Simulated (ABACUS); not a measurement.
## CaGaSiH under changes of volume

One of the cells (17.259 Å³/atom); the others are scaled copies at fixed shape and fractional positions:

```
CELL_PARAMETERS angstrom
4.09110 0.00000 0.00000
-2.04555 3.54300 0.00000
0.00000 0.00000 4.76280
ATOMIC_POSITIONS crystal
Ga 0.00000 0.00000 0.55680
Ca 0.33333 0.66667 0.00000
Si 0.66667 0.33333 0.43370
H 0.00000 0.00000 0.92500
```

| Item | Value |
| --- | --- |
| Program | ABACUS 3.10.1 |
| Functional | PBE |
| Potentials or basis | PseudoDojo NC SR 0.4.1 PBE standard |
| Cutoff | 1102 eV |
| Density cutoff | 4408 eV |
| Basis | plane waves |
| k mesh | 8 × 8 × 6 |
| Occupations | fermi-dirac, width 0.05 eV |
| Spin | no spin polarisation |

| volume (Å³/atom) | energy over the lowest point (meV/atom) | pressure (GPa) | gap on the mesh (eV) | largest force (eV/Å) |
| --- | --- | --- | --- | --- |
| 16.223 | 14.29 | 4.5 | 0.20 | 0.195 |
| 16.569 | 6.32 | 2.9 | 0.22 | 0.139 |
| 16.914 | 1.67 | 1.4 | 0.25 | 0.090 |
| 17.259 | 0.00 | 0.1 | 0.27 | 0.042 |
| 17.604 | ? | ? | ? | ? |
| 17.949 | 4.48 | -2.1 | 0.31 | 0.044 |
| 18.294 | 10.12 | -3.1 | 0.32 | 0.082 |

Problem. What does the run at 17.604 Å³/atom give?

Solution. Energy over the lowest point 1.02 meV/atom; pressure -1.1 GPa; gap on the mesh 0.29 eV; largest force 0.015 eV/Å.

Worked out: A Birch-Murnaghan fit of order 3 (a polynomial in V^(-2/3)) to the other rows has its minimum at 17.30 Å³/atom with B0 = V·E''(V) = 62 GPa and B' = 4.1 at fixed shape and positions, which overstates the stiffness. It gives 1.03 meV/atom at 17.604 Å³/atom, against the run's 1.02, and -dE/dV = -1.1 GPa, against -1.1. A straight line through the other rows of the gap, of slope 1.03 eV per unit of ln V, gives 0.29 eV, against the run's 0.29.

Energies are extrapolated to zero smearing.

A mesh can miss the band edges. Spin-orbit coupling on Ga is left out.

Cost: 7 timed runs behind this (PBE equation of state; inputs of 4 atoms) took 20 to 24 s of wall time each (median 23 s), on 4 MPI ranks of Intel Xeon Platinum 8488C (Sapphire Rapids). Launch command: `OMP_NUM_THREADS=1 mpirun -np 4 abacus > log`. The hosts were shared with other jobs, which can slow a run.
